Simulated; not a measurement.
**HgS: the effect of target pressure**

HgS:

```
Hg S
1.0
     0.00000    2.79076    2.79076
     2.79076    0.00000    2.79076
     2.79076    2.79076    0.00000
Hg S
1 1
Direct
  0.00000 0.00000 0.00000
  0.50000 0.50000 0.50000
```

Measurements of this composition are mostly on another form, of space group No. 152.

Alike in all runs:

* Program: an electronic-structure code
* Task: relaxation of cell and atoms
* Functional: PBEsol
* Potentials or basis: all-electron LAPW, scalar-relativistic
* Basis error allowed: 0.001 eV/atom
* k mesh: 8 × 8 × 8
* Occupations: fermi-dirac, width 0.05 eV
* Spin: no spin polarisation

Each run relaxes the cell or the atoms first.

| target pressure | relaxed volume (Å³/atom) |
| --- | --- |
| 0 GPa | 20.24 |
| 5 GPa | 19.21 |
| 10 GPa | 18.41 |
| 20 GPa | ? |
| 30 GPa | 16.36 |

Task: What does the run with target pressure 20 GPa give?

Result: Relaxed volume 17.23 Å³/atom.

Worked out: In Murnaghan's law V^(-B') rises as a straight line in P. The other rows fit best with B' = 4.4, V0 = 20.24 Å³/atom and B0 = 85 GPa, which gives 17.22 Å³/atom at 20 GPa, against the run's 17.23.

Caveats: the volume moved by over 15 % (some runs).

Cost: 5 timed runs behind this (PBEsol cell relaxation; inputs of 2 atoms) took 23 to 27 s of wall time each (median 26 s), on one thread of Arm Neoverse V2. Launch command: `dft run input.yaml --threads 1 --pin off --max-ram 3072MiB --backend cpu --events-out ev --progress --plain --runs-dir out`. The hosts were shared with other jobs. The program was a development build.
